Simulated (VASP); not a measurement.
Crystal: MgGeP2.

```
Ge P Mg
1.0
    -2.87964    2.87964    5.31203
     2.87964   -2.87964    5.31203
     2.87964    2.87964   -5.31203
Ge P Mg
2 4 2
Direct
  0.75000 0.25000 0.50000
  0.00000 0.00000 0.00000
  0.65544 0.12500 0.03044
  0.09456 0.62500 0.96956
  0.37500 0.34456 0.46956
  0.87500 0.90544 0.53044
  0.25000 0.75000 0.50000
  0.50000 0.50000 0.00000
```

The cell comes from a database or a generator and needn't be the stable form of this composition.

Base run:

```yaml
Program: VASP 6.6.1
Functional: PBE
Potentials_or_basis: VASP PAW PBE potentials, release 64 (Ge_d, P, Mg)
Cutoff: 520 eV
k_mesh: 5 × 5 × 5
Occupations: fermi-dirac, width 0.05 eV
Spin: no spin polarisation
```

Its results: band gap on the k mesh 1.48 eV, direct; pressure 1.7 GPa; largest force 0.153 eV/Å.

Problem. The run is repeated on the same cell with these changes: functional from PBE to PBEsol. What comes out?

Solution. Band gap on the k mesh 1.35 eV, direct; pressure -0.3 GPa; largest force 0.019 eV/Å.

PBEsol binds more tightly than PBE, so the same cell stands under less pressure.

Caveats: the PAW data sets were made with another functional, which shifts forces and pressure a little (some runs).

Wall times with 8 atoms in the input: PBE band structure, 15 min; PBEsol band structure, 18 min. They ran on one MPI rank of Intel Xeon 6975P-C (Granite Rapids). Launch command: `mpirun -np 1 vasp_std > vasp.out`. This isn't a like-for-like benchmark. The hosts were shared with other jobs, which can slow a run.
